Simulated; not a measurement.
**TiAu: the effect of target pressure**

Crystal: TiAu.

```
CELL_PARAMETERS angstrom
3.25400 0.00000 0.00000
0.00000 3.25400 0.00000
0.00000 0.00000 3.25400
ATOMIC_POSITIONS crystal
Au 0.00000 0.00000 0.00000
Ti 0.50000 0.50000 0.50000
```

Measurements of this composition are mostly on another form, of space group No. 51.

Alike in all runs:

| Quantity | Value |
| --- | --- |
| Program | unnamed code |
| Task | relaxation of cell and atoms |
| Functional | r2SCAN |
| Potentials or basis | built-in PAW |
| Cutoff | 500 eV (not typed: the program's choice for these potentials) |
| k mesh | 8 × 8 × 8 |
| Occupations | fermi-dirac, width 0.05 eV |
| Spin | no spin polarisation |

Each run relaxes the cell or the atoms first.

```csv
target pressure,relaxed volume (Å³/atom)
0 GPa,17.03
2 GPa,16.82
5 GPa,16.53
10 GPa,16.10
20 GPa,?
30 GPa,14.81
```

Problem. What does the run with target pressure 20 GPa give?

Solution. Relaxed volume 15.38 Å³/atom.

Worked out: In Murnaghan's law V^(-B') rises as a straight line in P. The other rows fit best with B' = 4.2, V0 = 17.03 Å³/atom and B0 = 158 GPa, which gives 15.39 Å³/atom at 20 GPa, against the run's 15.38.

Caveats: the plane-wave basis is chosen anew once the cell has moved, so the energies of steps on either side of that aren't comparable; the PAW data sets come from PBE, with cores solved anew for the run's functional, which leaves a small shift of forces and pressure.

Cost: 6 timed runs behind this (r2SCAN cell relaxation; inputs of 2 atoms) took 8.8 to 12 s of wall time each (median 11 s), on 2 threads of Arm Neoverse V1. Launch command: `dft run input.yaml --threads 2 --pin off --max-ram 5632MiB --backend cpu --events-out ev --progress --plain --runs-dir out`. The hosts were shared with other jobs. The program was a development build.
